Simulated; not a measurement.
# CrBr2 (C2/m): further runs

One crystal, CrBr2, is run at these levels: r2SCAN, r2SCAN50, PBE; tasks: band structure, Born charges and dielectric tensor.

All numbers are computed with an electronic-structure code; they aren't measurements. Logs are shortened: lines on timing, memory, paths and dates and some standing lists are left out, and cuts for length are marked.

## Step 1: The crystal as given

It takes space group C2/m (No. 12, monoclinic). Conventional cell: a = 7.489 Å, b = 3.662 Å, c = 6.507 Å, α = 90.00°, β = 96.41°, γ = 90.00°. Around Br (site symmetry m) lie 2 Cr at 2.55 Å. Around Cr (site symmetry 2/m) lie 4 Br at 2.55 Å.

The cell is a database's computed one.

## Step 2: Band structure, r2SCAN, collinear spin, ferromagnetic start

Input file input.yaml:

```yaml
crystal:
  lattice:
    - [3.744669, -1.831055, 0.0]
    - [3.744669, 1.831055, 0.0]
    - [-0.726847, 0.0, 6.465946]
  atoms:
    - { symbol: Br, position: [0.354226, 0.354226, 0.766772] }
    - { symbol: Br, position: [0.645774, 0.645774, 0.233228] }
    - { symbol: Cr, position: [0.0, 0.0, 0.0], spin: 3.0 }
hamiltonian:
  xc: r2scan
  pseudopotentials: { kind: paw }
magnetization:
  spin_polarized: true
kpoints:
  mp_grid: { grid: [8, 8, 4] }
  band_path:
    path:
      - [[0.0, 0.0, 0.0], [0.5, 0.5, -1.0], [0.2559346213, 0.2559346213, -1.3555755693], [0.5, 0.5, -0.5], [0.6972530148, 0.3027469852, -0.5]]
      - [[0.3027469852, -0.3027469852, 0.5], [0.0, 0.0, 0.5], [0.7440653787, 0.7440653787, 0.3555755693]]
      - [[0.5, 0.5, -1.0], [0.6248424556, 0.3751575444, -1.0]]
      - [[0.3751575444, -0.3751575444, 0.0], [0.0, 0.0, 0.0], [0.5, 0.0, -0.5]]
      - [[0.5, 0.0, 0.0], [0.0, 0.0, 0.0]]
    npoints: 14
scf:
  occupations: { method: fermi_dirac, width: 0.05 }
  n_extra_bands: 7
output:
  forces: true
  stress: true
  eigenvalues: true
  fatbands: true
```

Potentials or basis: built-in PAW.

The run is started by

```sh
$ dft run input.yaml --threads 2 --pin off --max-ram 5632MiB --backend cpu --events-out ev --progress --plain --runs-dir out
```

The program printed:

```text
Warning: RAYON_NUM_THREADS=2 ignored (pool sized by the plan → 2); use --threads N
scf.n_extra_bands = 7 over 14 filled bands (N_el = 28.0): the run solves 21 bands
Engine: dft, x86_64-unknown-linux-gnu
Pseudopotentials: kind: paw
Pseudopotential: Br, paw, valence charge 7, recommended cutoff 500 eV (meta_gga), Br.paw
Pseudopotential: Cr, paw, valence charge 14, recommended cutoff 500 eV (meta_gga), Cr.paw
Functional definition: r2SCAN
  parameter k0 = 0.174
  parameter k1 = 0.065
  parameter a1 = 4.9479
  exchange = r2scan_x(k0 = k0, k1 = k1, a1 = a1)
  correlation = r2scan_c
Crystal: 3 atoms, lattice volume = 88.670 Å³
Basis set: ecut = 500 eV, 2259 PW (Γ), exchange–correlation on 128×128×192 points (64 copies of the dense FFT grid, shifted against one another)
Bands: 21, of which v1, the nominal top of the filled ones, is band 14 counted from 1 (13 counted from 0)
Symmetry: 4 space group operations
Space group: C2/m (ITA 12), of the structure as read, at distance tolerance 4.5e-5 Å
Magnetic group: BNS 12.58 (UNI 65), of the structure as read, at distance tolerance 4.5e-5 Å
k-points: 78 of 256
Non-local potential: Br, projectors of the file, l = 0: 2, l = 1: 2, l = 2: 2
Non-local potential: Cr, projectors of the file, l = 0: 3, l = 1: 2, l = 2: 3, l = 3: 1
PAW form: soft (Blöchl's): semilocal exchange-correlation on the pseudo side does not see the compensation charge
PAW frozen core: Br, regenerated for the run's functional (the file was generated under x = pbe(κ = 0.804, μ = 0.2195149727645171), c = pbe(β = 0.06672455060314922))
PAW frozen core: Cr, regenerated for the run's functional (the file was generated under x = pbe(κ = 0.804, μ = 0.2195149727645171), c = pbe(β = 0.06672455060314922))
PAW one-centre angular grid: Br, 302 points (default); XC on 160 Gauss nodes
PAW one-centre angular grid: Cr, 590 points (default); XC on 160 Gauss nodes
Initial density: superposition of atomic densities (chi_scale 0.1, normalization cell, long waves kept (reshape's long-wave potential 0.18 eV rms))
Starting moments: Σ|m| = 3 μB on 1 of 3 sites
Initial wavefunctions: pseudopotential atomic-orbital guess
Functional: x = r2scan, c = r2scan; τ floored in thin density (d = 2e-4 eV/Å³)
SCF iter   1: F=—  HF=-8971.342101 eV  |F-HF|=—  |Δ(HF+E_count)|=         —  Δρ=7.59e-2 (↑7.59e-2 ↓2.45e-2)  dr2=6.20e0  dr2_τ=6.73e-2  dr2_m=1.81e0  M=3.996 μB ∫|m|=4.087 μB  β_m=0.90  ethr=3.10e-3  ⟨swp⟩=6.3  Hψ=16742  notcnv=0
Mixer restart at iter 1: flushing history
preconditioner: auto → Resta (q_TF=auto, 2.251 Å⁻¹)  ε∞=4.3  [insulator: Δε(μ)=0.292 eV  Ē_g=9.680 eV  σ=0.050 eV  W_gap=0.90  n_scr=22 (ndim 8)  ℏωp=17.6 eV  f_vac=0.077  D(μ)=0.09/eV (n_scr^D=0)  ε∞_Penn≈4.3]
spin=Collinear: Resta preconditioning applied to the charge; magnetization (m = ρ↑ − ρ↓) channel mixes plain (no charge-response kernel on spin).
SCF iter   2: F=—  HF=-8970.755302 eV  |F-HF|=—  |Δ(HF+E_count)|=   5.87e-1  Δρ=1.48e-2 (↑1.48e-2 ↓9.89e-3)  dr2=1.05e0  dr2_τ=6.22e-3  dr2_m=1.52e-2  M=4.000 μB ∫|m|=4.095 μB  β_m=1.00  ethr=3.10e-3  ⟨swp⟩=2.9  Hψ=8315  notcnv=0  defer=109  κ⁻¹=1.0e0(r=1)
SCF iter   3: F=—  HF=-8971.027964 eV  |F-HF|=—  |Δ(HF+E_count)|=   2.73e-1  Δρ=7.49e-3 (↑7.20e-3 ↓7.49e-3)  dr2=2.27e-1  dr2_τ=1.95e-3  dr2_m=3.51e-4  M=4.000 μB ∫|m|=4.113 μB  β_m=1.00  ethr=3.10e-3  ⟨swp⟩=2.1  Hψ=4884  notcnv=0  defer=109  κ⁻¹=3.7e-2(r=2)
SCF iter   4: F=—  HF=-8971.370551 eV  |F-HF|=—  |Δ(HF+E_count)|=         —  Δρ=6.05e-3 (↑3.63e-3 ↓6.05e-3)  dr2=4.99e-2  dr2_τ=9.86e-4  dr2_m=6.44e-3  M=4.000 μB ∫|m|=4.195 μB  β_m=1.00  ethr=8.10e-4  ⟨swp⟩=2.5  Hψ=6286  notcnv=0  defer=109
[... 11 lines left out ...]
SCF iter  15: F=-8971.450720 eV  HF=-8971.450720 eV  |F-HF|=6.95e-9  |Δ(HF+E_count)|=   2.72e-8  Δρ=1.98e-6 (↑1.98e-6 ↓1.28e-6)  dr2=8.32e-9  dr2_τ=9.07e-11  dr2_m=3.74e-10  M=4.000 μB ∫|m|=4.218 μB  ethr=1.20e-10  ⟨swp⟩=5.7  Hψ=12693  notcnv=0
SCF 1 converged in 15 iterations: F = -8971.450720 eV  dr2 = 8.32e-9
this state was not tested for a lower state beside it, because the mixer in use, unlike msr1, does not test its closes by its own steps (another_mixer; see scf.mixing.algorithm and scf.lower_state_search)
NSCF: frozen V_eff on 145 k-points
SCF converged after 15 iterations
Magnetization: 4.0000 μB (16.0000 up, 12.0000 down)
Absolute magnetization: 4.2147 μB (∫|ρ↑−ρ↓|, with the PAW one-centre terms)
Spin contamination: 0.0358 ħ² per cell (⟨S²⟩ above its minimum at these occupations)
Per-site moments (μB) at R_I (Å): [(-0.020498323063618623, 1.0498472339457958), (-0.02049832306361918, 1.049847233945796), (3.5696375926852824, 1.0498472339457958)]
Free energy (F): -8971.450720 eV
Harris-Foulkes:  -8971.450720 eV  (|F-HF|=6.95e-9)
Internal energy: -8971.450718 eV  (E = F + TS)
E sigma→0 (E₀):  -8971.450719 eV
Entropy (-TS):   -0.000002 eV (-0.001 meV/atom)
Fermi energy:    4.720296 eV
--- Per-component energies (eV) ---
  E_band       = -399.416634
  E_kinetic    = 608.802724
  E_local      = -3158.525213  (includes V_loc(G=0)·N_el)
  E_nonlocal   = 227.381890
  E_hartree    = 1300.819490
  E_xc         = -636.125898
  E_vxc        = -424.846193  (∫ρ·V_xc dr)
  E_paw        = -5749.878904  (= ΣΔE_a)
  E_vpaw       = -278.049598  (= ΣTr[D̂ρ^β])
  E_aug_tail   = 0.000224  (compensation charges beyond the density's cutoff)
  E_vtau       = 24.177115  (kinetic-family band-sum trace: ∫τ·v_τ [+ j·A + Jᵃ·Aᵃ] dr)
  E_ewald      = -1563.336315
  E_core_change = -0.588715  (= ΣΔE_core)
  E_smearing   = -0.000002  (= −TS)
  E_closure    = 0.000000  (closes the sum)
  Σ components = -8971.450720   (vs F -8971.450720, Δ=0.00e0)
--- Forces (eV/Å), atoms counted from 1 ---
  atom   1  Br     0.00410862     0.00000000     0.09751472
  atom   2  Br    -0.00410862     0.00000000    -0.09751472
  atom   3  Cr     0.00000000     0.00000000     0.00000000
  max |Σ_I F_I| component: 8.67e-19 eV/Å
--- Stress (GPa, compression-positive) ---
       -0.792082       0.000000      -0.000470
        0.000000      -0.768722       0.000000
       -0.000472       0.000000      -0.554948
  P = ⅓ Tr σ = -0.7053 GPa (-7.053 kbar)
--- Band table (eV; the first three rows and the last of 156) ---
  k-point 0 ↑: bands = ["-71.3160", "-41.5540", "-41.5522", "-41.4849", "-12.0081", "-11.4007", "-1.2309", "0.5178", "0.5279", "1.8915", "1.9116", "1.9938", "2.3686", "2.9806", "3.1869", "4.0571", "5.7251", "7.4867", "8.6570", "11.4483", "13.3300"]
  k-point 1 ↑: bands = ["-71.3160", "-41.5540", "-41.5522", "-41.4849", "-11.9680", "-11.4508", "-1.0108", "0.5338", "0.5424", "1.5033", "1.8594", "1.8810", "2.4206", "2.9801", "3.1967", "4.0914", "5.7637", "8.0293", "8.7279", "11.3462", "12.8551"]
  k-point 2 ↑: bands = ["-71.3160", "-41.5540", "-41.5522", "-41.4849", "-11.9184", "-11.5102", "-0.7127", "0.5574", "0.5598", "0.9940", "1.8273", "1.8500", "2.4358", "2.9795", "3.2022", "4.1210", "5.8023", "8.7093", "8.7786", "11.0726", "12.4226"]
  k-point 77 ↓: bands = ["-66.5268", "-37.0805", "-37.0767", "-35.9456", "-11.6699", "-11.4248", "-0.9760", "-0.3538", "0.9878", "1.1942", "1.5317", "1.6057", "6.6792", "7.6514", "8.1591", "8.2534", "8.5836", "9.5956", "10.0965", "11.7959", "13.7500"]
```

bands.tsv:

```text
# k_distance	band_0_up	band_1_up	band_2_up	band_3_up	band_4_up	band_5_up	band_6_up	band_7_up	band_8_up	band_9_up	band_10_up	band_11_up	band_12_up	band_13_up	band_14_up	band_15_up	band_16_up	band_17_up	band_18_up	band_19_up	band_20_up	band_0_dn	band_1_dn	band_2_dn	band_3_dn	band_4_dn	band_5_dn	band_6_dn	band_7_dn	band_8_dn	band_9_dn	band_10_dn	band_11_dn	band_12_dn	band_13_dn	band_14_dn	band_15_dn	band_16_dn	band_17_dn	band_18_dn	band_19_dn	band_20_dn
[... 170 lines left out ...]
9.435749	-76.036269	-46.274321	-46.272505	-46.205153	-16.728428	-16.120959	-5.951211	-4.202535	-4.192417	-2.828769	-2.808647	-2.726500	-2.351696	-1.739652	-1.533374	-0.663199	1.004849	2.766441	3.936696	6.727976	8.609682	-71.247218	-41.800266	-41.796248	-40.663535	-16.724929	-16.141648	-5.597613	-3.720089	-3.620176	-2.811692	-2.804675	-2.715820	2.220851	2.474465	2.854326	3.118420	3.322724	4.162099	4.636485	7.470614	9.472250
```

Run time: 20 s. Hardware: 2 threads of Intel Xeon 6975P-C (Granite Rapids), shared host; peak memory 0.86 GiB.

Results:

```yaml
Free_energy: -8971.4507 eV
Pressure: -0.7 GPa
Largest_force: 0.098 eV/Å
Band_gap_on_the_k_mesh: 1.07 eV, indirect (least direct gap 1.25 eV)
Band_gap_along_the_path: 1.08 eV, indirect (least direct gap 1.27 eV)
Net_moment: 4.00 μB per cell
Absolute_moment: 4.21 μB per cell
Site_moments: Br -0.02; Cr +3.57 μB
```

Forces on the atoms (eV/Å):
```
Br   0.004  0.000  0.098
Br  -0.004  0.000 -0.098
Cr   0.000  0.000  0.000
```

Stress tensor (GPa, compression positive):
```
-0.79  0.00  0.00
 0.00 -0.77  0.00
 0.00  0.00 -0.55
```

Caveat: the magnetic or orbital state may not be the lowest; the PAW data sets come from PBE, with cores solved anew for the run's functional, which leaves a small shift of forces and pressure.

(Continued in part 2 of 3.)
